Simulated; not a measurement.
# Bi2O3: an axial (c/a) deformation path

An exercise on one series of results from a longer session: the logs are not shown, and one member is left open.

Computed with an electronic-structure code (DFT LDA, scalar-relativistic, plane waves, PAW, unless a step's input says otherwise).

## The starting structure

Symmetry: P-3m1, No. 164, trigonal system. Conventional cell: a = 3.854 Å, b = 3.854 Å, c = 5.927 Å, α = 90.00°, β = 90.00°, γ = 120.00°. Bi (site symmetry 3m) has 7 O at 2.30 to 2.65 Å as nearest neighbours. Around O (site symmetry 3m) lie 4 Bi at 2.30 to 2.34 Å. O (site symmetry -3m) has 6 Bi at 2.65 Å as nearest neighbours.

Coordinates:

```cif
data_structure
_symmetry_space_group_name_H-M 'P-3m1'
_symmetry_Int_Tables_number 164
_cell_length_a 3.8535
_cell_length_b 3.8535
_cell_length_c 5.9273
_cell_angle_alpha 90.000
_cell_angle_beta 90.000
_cell_angle_gamma 120.000
_cell_volume 76.23
loop_
_atom_site_label
_atom_site_type_symbol
_atom_site_symmetry_multiplicity
_atom_site_Wyckoff_symbol
_atom_site_fract_x
_atom_site_fract_y
_atom_site_fract_z
_atom_site_occupancy
Bi1 Bi 2 d 0.66667 0.33333 0.75648 1
O1 O 2 d 0.66667 0.33333 0.36848 1
O2 O 1 a 0.00000 0.00000 0.00000 1
```

Source of the structure: the Materials Project (structure only).

Set-up of the first run:

input.yaml

```yaml
crystal:
  lattice:
    - [3.8535231672, 0.0, 0.0]
    - [-1.9267615836, 3.3372489569, 0.0]
    - [0.0, 0.0, 5.9272598622]
  atoms:
    - { symbol: Bi, position: [0.66666667, 0.33333333, 0.75648235] }
    - { symbol: Bi, position: [0.33333333, 0.66666667, 0.24351765] }
    - { symbol: O, position: [0.66666667, 0.33333333, 0.36848129] }
    - { symbol: O, position: [0.33333333, 0.66666667, 0.63151871] }
    - { symbol: O, position: [0.0, 0.0, 0.0] }
basis:
  ecutwfc: 420
kpoints:
  mp_grid: { grid: [6, 6, 4] }
hamiltonian:
  xc: lda
scf:
  occupations: { method: gaussian, width: 0.1 }
output:
  forces: true
  stress: true
  eigenvalues: true
```

On the command line:

```console
dft run input.yaml --threads 1 --pin off --max-ram 1228MiB --backend cpu --events-out ev --progress --plain --runs-dir out
```

Steps of the session up to this table: Quick check of gap, pressure and forces; Zero of the scan; At ρ = 0.850; Point ρ = 1.200; ρ = 0.920; ρ = 1.100; ρ = 0.960; Point ρ = 1.050; Point ρ = 0.800; ρ = 1.300.

One table of the session follows, with a row left open; its other results are not shown here.

It belongs to the step «The scan collected». Collected from the runs (energy zero: the undisturbed cell):

```
    ρ  ΔE (meV/atom)  pressure (GPa)  gap on the mesh (eV)
0.800          192.4             1.0                  1.20
0.850           93.5            -2.2                  1.17
0.920           23.0            -4.2                  1.16
0.960              ?               ?                     ?
1.000            0.0            -4.3                  1.19
1.050            5.1            -3.7                  1.17
1.100           20.5            -2.7                  1.01
1.200           74.2            -0.2                  0.82
1.300          151.3             2.6                  0.81
```

Q: Estimate the row for ρ = 0.960 from the others.

Worked estimate for «ΔE (meV/atom)». A straight line through the neighbours (0.920, 23.0) and (1.000, 0.0) gives 23.0 + (0.0 − 23.0) × (0.960 − 0.920) / (1.000 − 0.920) = 11.5; a parabola fitted to 4 rows on both sides gives 4.7.

The run gave: ΔE (meV/atom): 5.7; pressure (GPa): -4.4; gap on the mesh (eV): 1.18. In «ΔE (meV/atom)» the line misses by +5.8 and the parabola by -1.0.

Run times: 10 of the runs behind this (LDA single point; inputs of 5 atoms) needed 3.5 to 13 s of wall time each (median 9.8 s), on one thread (processor not recorded). The program was a development build.
